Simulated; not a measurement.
# K: a jump of C

All numbers below come from DFT PBE, scalar-relativistic, plane waves, PAW. Settings: 420 eV cutoff, 2×2×2 k-mesh, shifted by half a step, Gaussian smearing of 0.10 eV, no spin polarisation.

Host crystal, relaxed:

```
CELL_PARAMETERS angstrom
-2.64131 2.64131 2.64131
2.64131 -2.64131 2.64131
2.64131 2.64131 -2.64131
ATOMIC_POSITIONS crystal
K 0.00000 0.00000 0.00000
```

In a supercell of 16 host sites, interstitial C hops to an equivalent place, moving 2.64 Å between the relaxed ends. Climbing-image nudged elastic band at fixed cell with images 0 (start) to 6 (end), the path measured over all atoms, converged to 0.05 eV/Å; the order of the saddle wasn't checked, and the small cell leaves errors of about a tenth of an eV.

Supercell rows in host cell vectors: 0 2 2; 2 0 2; 2 2 0. C was set at (0.250, 0.500, 0.750) of the host cell.

At the relaxed start C has 2 K at 2.85 Å, 1 K at 2.92 Å, 3 K at 2.93 Å.

Problem. What barrier does the band give, and what surrounds the atom at the top?

Solution. 0.36 eV at image 3, where C has 4 K at 2.84 Å.

Cost: 1 run of about 16 core-minutes, on Intel Xeon Platinum 8375C (Ice Lake) (shared hosts).